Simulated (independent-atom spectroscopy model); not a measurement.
Ion backscattering of K₂PAuS₄

Material: K₂PAuS₄, density 3.505 g/cm³ (from a cell in the Crystallography Open Database). Calculated for a thin film: kinematic factor at the mean atomic weight, Rutherford cross section in the laboratory frame with L'Ecuyer screening, area = atoms × cross section. Energy loss, isotope splitting and nuclear resonances are left out, resolution is ideal, and atoms about as light as the ion give no peak.

Input settings:

```yaml
task: "rbs"
elements: ["K", "P", "Au", "S"]
counts: [2, 1, 1, 4]
density: 3.505   # g/cm^3
ion: "He"
ion_energy: 2.0   # MeV
scattering_angle: 170   # deg
```

Conditions: 2 MeV ⁴He ions, scattering angle 170°.

```
energy (keV)  assignment  relative intensity  kinematic factor  cross section (b/sr)
        1194           P                 3.5            0.5970                 0.286
        1215           S                16.2            0.6076                 0.326
        1330           K                11.5            0.6651                 0.464
        1845          Au               100.0            0.9225                  8.07
```
